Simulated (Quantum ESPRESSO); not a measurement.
# HfTe2 (P-3m1) in Quantum ESPRESSO: phonons with PBE

Aim: the phonons of HfTe2 with PBE.

All numbers are computed with Quantum ESPRESSO 7.5; they aren't measurements. Logs are shortened: lines on timing, memory, paths and dates and some standing lists are left out, and cuts for length are marked.

**1. The crystal as given**

Symmetry: P-3m1, No. 164, trigonal system. Conventional cell: a = 3.992 Å, b = 3.992 Å, c = 7.032 Å, α = 90.00°, β = 90.00°, γ = 120.00°. Around Hf (site symmetry -3m) lie 6 Te at 2.89 Å. Around Te (site symmetry 3m) lie 3 Hf at 2.89 Å.

The cell is a database's computed one.

**2. Phonons, PBE**

Input file pw.in:

```
&CONTROL
  calculation = 'scf'
  prefix = 'pwscf'
  outdir = './tmp'
  pseudo_dir = './pseudo'
  tprnfor = .true.
  tstress = .true.
  disk_io = 'low'
/
&SYSTEM
  ibrav = 0
  nat = 3
  ntyp = 2
  ecutwfc = 36
  ecutrho = 216
  nbnd = 19
  occupations = 'smearing'
  smearing = 'gaussian'
  degauss = 0.01999163
/
&ELECTRONS
  conv_thr = 6d-10
  electron_maxstep = 120
  mixing_beta = 0.5
/
ATOMIC_SPECIES
Hf   178.4900 Hf.GGA_PBE-JTH.UPF
Te   127.6000 Te.GGA_PBE-JTH.UPF
CELL_PARAMETERS angstrom
   3.9924001523    0.0000000000    0.0000000000
  -1.9962000762    3.4575199540    0.0000000000
   0.0000000000    0.0000000000    7.0323627100
ATOMIC_POSITIONS crystal
Hf     0.0000000000    0.0000000000    0.0000000000
Te     0.6666666667    0.3333333333    0.7526993500
Te     0.3333333333    0.6666666667    0.2473006500
K_POINTS automatic
8 8 4 0 0 0
```

Input file relax.in:

```
&CONTROL
  calculation = 'vc-relax'
  prefix = 'pwscf'
  outdir = './tmp'
  pseudo_dir = './pseudo'
  tprnfor = .true.
  tstress = .true.
  disk_io = 'low'
  nstep = 40
  forc_conv_thr = 0.0001
  etot_conv_thr = 1d-06
/
&SYSTEM
  ibrav = 0
  nat = 3
  ntyp = 2
  ecutwfc = 36
  ecutrho = 216
  nbnd = 19
  occupations = 'smearing'
  smearing = 'gaussian'
  degauss = 0.01999163
/
&ELECTRONS
  conv_thr = 6d-10
  electron_maxstep = 120
  mixing_beta = 0.5
/
&IONS
  ion_dynamics = 'bfgs'
/
&CELL
  cell_dynamics = 'bfgs'
  press = 0
  press_conv_thr = 0.2
/
ATOMIC_SPECIES
Hf   178.4900 Hf.GGA_PBE-JTH.UPF
Te   127.6000 Te.GGA_PBE-JTH.UPF
CELL_PARAMETERS angstrom
   3.9924001523    0.0000000000    0.0000000000
  -1.9962000762    3.4575199540    0.0000000000
   0.0000000000    0.0000000000    7.0323627100
ATOMIC_POSITIONS crystal
Hf     0.0000000000    0.0000000000    0.0000000000
Te     0.6666666667    0.3333333333    0.7526993500
Te     0.3333333333    0.6666666667    0.2473006500
K_POINTS automatic
8 8 4 0 0 0
```

Input file scf2.in:

```
&CONTROL
  calculation = 'scf'
  prefix = 'pwscf'
  outdir = './tmp'
  pseudo_dir = './pseudo'
  tprnfor = .true.
  tstress = .true.
  disk_io = 'low'
/
&SYSTEM
  ibrav = 0
  nat = 3
  ntyp = 2
  ecutwfc = 36
  ecutrho = 216
  nbnd = 19
  occupations = 'smearing'
  smearing = 'gaussian'
  degauss = 0.01999163
/
&ELECTRONS
  conv_thr = 1d-13
  electron_maxstep = 120
  mixing_beta = 0.5
  startingpot = 'file'
  startingwfc = 'file'
/
ATOMIC_SPECIES
Hf   178.4900 Hf.GGA_PBE-JTH.UPF
Te   127.6000 Te.GGA_PBE-JTH.UPF
CELL_PARAMETERS angstrom
   3.9723355543    0.0000000000    0.0000000000
  -1.9861677772    3.4401435024    0.0000000000
   0.0000000000    0.0000000000    7.2483476695
ATOMIC_POSITIONS crystal
Hf     0.0000000000    0.0000000000    0.0000000000
Te     0.6666666667    0.3333333333    0.7552835751
Te     0.3333333333    0.6666666667    0.2447164249
K_POINTS automatic
8 8 4 0 0 0
```

Input file ph.in:

```
phonons of HfTe2
&INPUTPH
  prefix = 'pwscf'
  outdir = './tmp'
  tr2_ph = 1d-16
  fildyn = 'dyn'
  niter_ph = 60
  alpha_mix(1) = 0.4
/
0.0000000000 0.0000000000 0.0000000000
```

Input file dynmat.in:

```
&INPUT
  fildyn = 'dyn'
  asr = 'crystal'
  filout = 'dynmat.disp'
  fileig = 'dynmat.eig'
/
```

Potentials or basis: JTH 2.0 PBE.

Command:

```bash
OMP_NUM_THREADS=1 pw.x -in pw.in > pw.out
OMP_NUM_THREADS=1 pw.x -in relax.in > relax.out
OMP_NUM_THREADS=1 pw.x -in scf2.in > scf2.out
OMP_NUM_THREADS=1 ph.x -in ph.in > ph.out
OMP_NUM_THREADS=1 dynmat.x -in dynmat.in > dynmat.out
```

pw.out:

```text
This program is part of the open-source Quantum ESPRESSO suite
     for quantum simulation of materials; please cite
         "P. Giannozzi et al., J. Phys.:Condens. Matter 21 395502 (2009);
         "P. Giannozzi et al., J. Phys.:Condens. Matter 29 465901 (2017);
         "P. Giannozzi et al., J. Chem. Phys. 152 154105 (2020);
     in publications or presentations arising from this work. More details at

     file Hf.GGA_PBE-JTH.UPF: wavefunction(s)  5S 5P 6P 5D 0D renormalized
     file Te.GGA_PBE-JTH.UPF: wavefunction(s)  0S 0P renormalized
     Message from routine setup:
     using ibrav=0 with symmetry is DISCOURAGED, use correct ibrav instead

     G-vector sticks info
     --------------------
     sticks:   dense  smooth     PW     G-vecs:    dense   smooth      PW
     Sum         847     559    163                35109    19125    3105

     Using Slab Decomposition

     bravais-lattice index     =            0
     lattice parameter (alat)  =       7.5445  a.u.
     unit-cell volume          =     655.0834 (a.u.)^3
     number of atoms/cell      =            3
     number of atomic types    =            2
     number of electrons       =        24.00
     number of Kohn-Sham states=           19
     kinetic-energy cutoff     =      36.0000  Ry
     charge density cutoff     =     216.0000  Ry
     scf convergence threshold =      6.0E-10
     mixing beta               =       0.5000
     number of iterations used =            8  plain     mixing
     Exchange-correlation= SLA PW PBX PBC
                           (   1   4   3   4   0   0   0)

     celldm(1)=   7.544543  celldm(2)=   0.000000  celldm(3)=   0.000000
     celldm(4)=   0.000000  celldm(5)=   0.000000  celldm(6)=   0.000000

     crystal axes: (cart. coord. in units of alat)
               a(1) = (   1.000000   0.000000   0.000000 )
               a(2) = (  -0.500000   0.866025   0.000000 )
               a(3) = (   0.000000   0.000000   1.761437 )

     reciprocal axes: (cart. coord. in units 2 pi/alat)
               b(1) = (  1.000000  0.577350 -0.000000 )
               b(2) = (  0.000000  1.154701  0.000000 )
               b(3) = (  0.000000 -0.000000  0.567718 )

     PseudoPot. # 1 for Hf read from file:
     Hf.GGA_PBE-JTH.UPF
     Pseudo is Projector augmented-wave + core cor, Zval = 12.0
     Generated using ATOMPAW code
     Shape of augmentation charge: SINC**2
     Using radial grid of 1119 points,  6 beta functions with:
                l(1) =   0
                l(2) =   0
                l(3) =   1
                l(4) =   1
                l(5) =   2
                l(6) =   2
     Q(r) pseudized with 0 coefficients

     PseudoPot. # 2 for Te read from file:
     Te.GGA_PBE-JTH.UPF
     Pseudo is Projector augmented-wave + core cor, Zval =  6.0
     Generated using ATOMPAW code
     Shape of augmentation charge: SINC**2
     Using radial grid of 1093 points,  4 beta functions with:
                l(1) =   0
                l(2) =   0
                l(3) =   1
                l(4) =   1
     Q(r) pseudized with 0 coefficients

     atomic species   valence    mass     pseudopotential
     Hf               12.00   178.49000     Hf( 1.00)
     Te                6.00   127.60000     Te( 1.00)

     12 Sym. Ops., with inversion, found

   Cartesian axes

     site n.     atom                  positions (alat units)
         1        Hf     tau(   1) = (   0.0000000   0.0000000   0.0000000  )
         2        Te     tau(   2) = (   0.5000000   0.2886751   1.3258327  )
         3        Te     tau(   3) = (  -0.0000000   0.5773503   0.4356046  )

     number of k points=    35  Gaussian smearing, width (Ry)=  0.0200
                       cart. coord. in units 2pi/alat
        k(    1) = (   0.0000000   0.0000000   0.0000000), wk =   0.0078125
        k(    2) = (   0.0000000   0.0000000   0.1419295), wk =   0.0156250
        k(    3) = (   0.0000000   0.0000000  -0.2838591), wk =   0.0078125
        k(    4) = (   0.0000000   0.1443376   0.0000000), wk =   0.0468750
        k(    5) = (   0.0000000   0.1443376   0.1419295), wk =   0.0468750
        k(    6) = (   0.0000000   0.1443376  -0.2838591), wk =   0.0468750
[... 27 lines left out ...]
        k(   34) = (  -0.1250000   0.3608439  -0.1419295), wk =   0.0937500
        k(   35) = (  -0.1250000   0.5051815  -0.1419295), wk =   0.0937500

     Dense  grid:    35109 G-vectors     FFT dimensions: (  36,  36,  64)

     Smooth grid:    19125 G-vectors     FFT dimensions: (  30,  30,  54)

     Check: negative core charge=   -0.000005

     Initial potential from superposition of free atoms

     starting charge      23.9976, renormalised to      24.0000

     negative rho (up, down):  9.706E-03 0.000E+00
     Starting wfcs are   34 randomized atomic wfcs

     Self-consistent Calculation

     iteration #  1     ecut=    36.00 Ry     beta= 0.50
     Davidson diagonalization with overlap
     ethr =  1.00E-02,  avg # of iterations =  3.4

     Threshold (ethr) on eigenvalues was too large:
     Diagonalizing with lowered threshold

     Davidson diagonalization with overlap
     ethr =  3.31E-04,  avg # of iterations =  3.0

     negative rho (up, down):  1.178E-02 0.000E+00
[... 85 lines left out ...]
     iteration # 11     ecut=    36.00 Ry     beta= 0.50
     Davidson diagonalization with overlap
     ethr =  3.44E-12,  avg # of iterations =  2.0

     negative rho (up, down):  1.284E-02 0.000E+00

     End of self-consistent calculation

          k = 0.0000 0.0000 0.0000 (  2383 PWs)   bands (ev):

   -55.8533 -24.4187 -24.4187 -24.4144  -4.8855  -3.6134   2.2377   4.9882
     4.9882   6.9387   7.4719   7.4719   8.0740   8.0987   8.0987  11.1869
    11.1869  11.3212  11.5849
[... 63 lines left out ...]
   -55.8521 -24.4721 -24.4313 -24.4035  -3.7166  -3.4687   2.5875   3.3415
     4.6799   4.9429   5.6826   6.1227   7.2593   9.4942   9.6357  11.0920
    11.1702  11.3847  11.9475

          k = 0.0000-0.5774 0.0000 (  2392 PWs)   bands (ev):

   -55.8519 -24.4811 -24.4334 -24.4016  -3.5137  -3.3695   2.1806   3.7278
     4.5686   4.8414   4.9802   5.9027   7.3162   9.5732   9.5789  10.6101
    11.8143  11.9012  13.1327

          k = 0.0000-0.5774 0.1419 (  2400 PWs)   bands (ev):

   -55.8519 -24.4811 -24.4334 -24.4016  -3.5579  -3.3161   2.1454   3.4579
     4.5615   4.9120   5.3713   6.0195   7.2596   9.5718   9.5804  10.5865
    11.4928  11.9200  12.3154

          k = 0.0000-0.5774-0.2839 (  2392 PWs)   bands (ev):

   -55.8519 -24.4811 -24.4334 -24.4016  -3.5878  -3.2770   2.1095   3.2736
     4.6034   4.8549   5.8313   6.1276   7.1281   9.5701   9.5927  10.9596
    11.1161  11.2327  12.5079

          k = 0.1250 0.2165 0.0000 (  2397 PWs)   bands (ev):
[... 103 lines left out ...]
   -55.8521 -24.4721 -24.4313 -24.4035  -3.7048  -3.4883   2.7247   3.4932
     4.5653   5.0209   5.1574   5.9854   7.4046   9.4711   9.4927  11.0975
    11.4947  12.2939  12.7350

          k =-0.1250 0.3608-0.1419 (  2382 PWs)   bands (ev):

   -55.8523 -24.4623 -24.4331 -24.4048  -3.8881  -3.5037   3.2781   3.4550
     4.3646   4.9116   5.3578   5.7309   8.1735   8.8180   9.6702  10.6123
    11.7283  12.6079  13.3611

          k =-0.1250 0.5052-0.1419 (  2390 PWs)   bands (ev):

   -55.8519 -24.4761 -24.4384 -24.4016  -3.4916  -3.3994   2.4521   3.4892
     4.6273   4.7774   5.0698   5.3160   8.0002   9.3225   9.5824  10.7111
    11.3095  12.5603  12.8288

     the Fermi energy is     7.1576 ev

!    total energy              =   -1421.61746145 Ry
     total all-electron energy =     -1421.617461 Ry
     estimated scf accuracy    <          1.2E-10 Ry
     smearing contrib. (-TS)   =      -0.00179438 Ry
     internal energy E=F+TS    =   -1421.61566707 Ry

     The total energy is F=E-TS. E is the sum of the following terms:
     one-electron contribution =     -57.17860605 Ry
     hartree contribution      =      35.69036098 Ry
     xc contribution           =     -41.35692552 Ry
     ewald contribution        =     -83.83247351 Ry
     one-center paw contrib.   =   -1274.93802297 Ry

     convergence has been achieved in  11 iterations

     negative rho (up, down):  1.284E-02 0.000E+00

     Forces acting on atoms (cartesian axes, Ry/au):

     atom    1 type  1   force =     0.00000000    0.00000000    0.00000000
     atom    2 type  2   force =     0.00000000    0.00000000   -0.00835079
     atom    3 type  2   force =    -0.00000000   -0.00000000    0.00835079

     Total force =     0.011810     Total SCF correction =     0.000025

     Computing stress (Cartesian axis) and pressure

     negative rho (up, down):  1.284E-02 0.000E+00
          total   stress  (Ry/bohr**3)                   (kbar)     P=        6.65
   0.00001981   0.00000000  -0.00000000            2.91        0.00       -0.00
   0.00000000   0.00001981  -0.00000000            0.00        2.91       -0.00
  -0.00000000  -0.00000000   0.00009596           -0.00       -0.00       14.12

=------------------------------------------------------------------------------=
   JOB DONE.
=------------------------------------------------------------------------------=
```

scf2.out:

```text
This program is part of the open-source Quantum ESPRESSO suite
     for quantum simulation of materials; please cite
         "P. Giannozzi et al., J. Phys.:Condens. Matter 21 395502 (2009);
         "P. Giannozzi et al., J. Phys.:Condens. Matter 29 465901 (2017);
         "P. Giannozzi et al., J. Chem. Phys. 152 154105 (2020);
[... 407 lines left out ...]
   0.00000000   0.00000046   0.00000000            0.00        0.07        0.00
   0.00000000   0.00000000   0.00000256            0.00        0.00        0.38

=------------------------------------------------------------------------------=
   JOB DONE.
=------------------------------------------------------------------------------=
```

It took 18 min on 1 thread of Intel Xeon Platinum 8488C (Sapphire Rapids), shared host; peak memory 0.2 GiB.

What came out:

* Free energy: -19342.0992 eV
* Relaxed volume: 33.02 Å³/atom
* Relaxed cell: a = 3.972 Å, b = 3.972 Å, c = 7.248 Å, α = 90.00°, β = 90.00°, γ = 120.00°
* Space group after relaxing (to 0.05 Å): P-3m1 (No. 164)
* Pressure after relaxing: 0.0 GPa
* Band gap on the k mesh: none (metal or under the smearing width)
* Highest phonon frequency at Γ: 173 cm⁻¹

The path:
```
step  energy change (eV)  largest force (eV/Å)  pressure (GPa)  volume (Å³)
   1              0.0000                0.2147            0.66        97.07
   2             -0.0033                0.1296            0.31        97.40
   3             -0.0055                0.0200           -0.12        97.76
   4             -0.0060                0.0150           -0.23        97.79
   5             -0.0067                0.0433           -0.25        97.66
   6             -0.0072                0.0438           -0.13        97.39
   7             -0.0074                0.0246            0.00        97.22
   8             -0.0074                0.0134            0.05        97.19
   9             -0.0074                0.0057            0.08        97.20
  10             -0.0075                0.0004            0.09        97.24
  11             -0.0075                0.0048            0.11        97.32
  12             -0.0076                0.0094            0.12        97.43
  13             -0.0077                0.0135            0.12        97.59
  14             -0.0079                0.0169            0.12        97.82
  15             -0.0080                0.0186            0.11        98.18
  16             -0.0082                0.0167            0.08        98.70
  17             -0.0082                0.0104            0.04        99.04
  18             -0.0082                0.0055            0.02        99.08
  19             -0.0082                0.0003            0.00        99.05
```

Final structure:
```
Hf Te
1.0
     3.97234    0.00000    0.00000
    -1.98617    3.44014    0.00000
     0.00000    0.00000    7.24835
Hf Te
1 2
Direct
  0.00000 0.00000 0.00000
  0.66667 0.33333 0.75528
  0.33333 0.66667 0.24472
```

Phonon frequencies in cm⁻¹ (negative: imaginary):
```csv
q point,frequencies
"(0.000, 0.000, 0.000)",2 3 3 96 96 99 99 138 173
```

Optical modes at Γ, degenerate ones joined:
```csv
cm⁻¹,components,symmetry,active in
96,2,Eu,IR
99,2,Eg,Raman
138,1,A1g,Raman
174,1,A2u,IR
```

Caveat: the mesh is thin for the phonons of a metal; the cutoff is low for these files, which shifts pressure and relaxed volume; the layers were relaxed without a dispersion term, so their spacing and the soft interlayer modes are unreliable; this functional lacks dispersion, which binds the layers, so the pressure and a relaxed spacing across them are unreliable. Spin-orbit coupling is left out, which matters for the levels of Hf, Te.
